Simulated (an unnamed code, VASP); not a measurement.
**EuS in VASP and in the unnamed code**

Contents of INCAR:

```
SYSTEM = EuS
  ALGO = Normal
  EDIFF = 1E-7
  ENCUT = 520
  GGA = PE
  ISIF = 2
  ISMEAR = 0
  ISPIN = 2
  LASPH = .TRUE.
  LCHARG = .FALSE.
  LMAXMIX = 6
  LORBIT = 11
  LREAL = .FALSE.
  LWAVE = .FALSE.
  MAGMOM = 7 0
  NELM = 120
  PREC = Accurate
  SIGMA = 0.012
```

The input KPOINTS:

```
k-points
0
G
  8 8 8
  0 0 0
```

The input POSCAR:

```
EuS
1.0
    0.0000000000      2.9785000000      2.9785000000
    2.9785000000      0.0000000000      2.9785000000
    2.9785000000      2.9785000000      0.0000000000
Eu S
1 1
Direct
    0.0000000000      0.0000000000      0.0000000000
    0.5000000000      0.5000000000      0.5000000000
```

The input input.yaml:

```yaml
crystal:
  lattice:
    - [0.0, 2.9785, 2.9785]
    - [2.9785, 0.0, 2.9785]
    - [2.9785, 2.9785, 0.0]
  atoms:
    - { symbol: Eu, position: [0.0, 0.0, 0.0], spin: 7.0 }
    - { symbol: S, position: [0.5, 0.5, 0.5] }
hamiltonian:
  xc: pbe
  pseudopotentials: { kind: paw }
magnetization:
  spin_polarized: true
kpoints:
  mp_grid: { grid: [8, 8, 8] }
scf:
  occupations: { method: gaussian, width: 0.012 }
output:
  forces: true
  stress: true
  eigenvalues: true
  write_density: true
  write_potential: true
  elf: true
  volumetric_format: npy
```

Alike in both runs: task single point; functional PBE; k mesh 8 × 8 × 8; occupations gaussian, width 0.012 eV; collinear spin, ferromagnetic start.

```csv
,VASP,unnamed code
version,VASP 6.6.1,unnamed code
potentials or method,"VASP PAW PBE potentials, release 64 (Eu, S)",unnamed-code PAW
plane-wave cutoff (eV),520,420
valence electrons in the cell,23,23
```

The unnamed code gave:

- gap on the k mesh at the Fermi level (eV): none
- pressure (GPa): -2.5
- net moment per atom (μB): 3.49
- size of the moment on the site where the two differ most (μB): 6.76

Q: What did VASP give for the same quantities?

A: gap on the k mesh at the Fermi level (eV): none; pressure (GPa): -2.8; net moment per atom (μB): 3.49; size of the moment on the site where the two differ most (μB): 6.59.

Site moments also hang on the region over which each program counts them. A gap of «none» marks a metal or a gap that the smearing closes.

Caveats: spin-orbit coupling is left out, which moves the levels of the heavy elements; a cell with one magnetic atom can't hold antiferromagnetic order, which such compounds often take; without U or exact exchange the f levels are misplaced, which can close gaps and shift moments and volumes. With open d or f shells a metallic result of PBE can be an artefact of self-interaction; +U or a hybrid may open a gap. The state reached can hang on the start; a lower one may exist.

Time and hardware:

- unnamed code: 2.4 s of wall time on 2 threads of an Intel Xeon Platinum 8488C (Sapphire Rapids), started by `dft run input.yaml --threads 2 --pin off --max-ram 5632MiB --backend cpu --events-out ev --progress --plain --runs-dir out`.

Each time is that of a single run on a shared host, so it is rough. A time includes anything else that the run computed. The unnamed code was a development build.
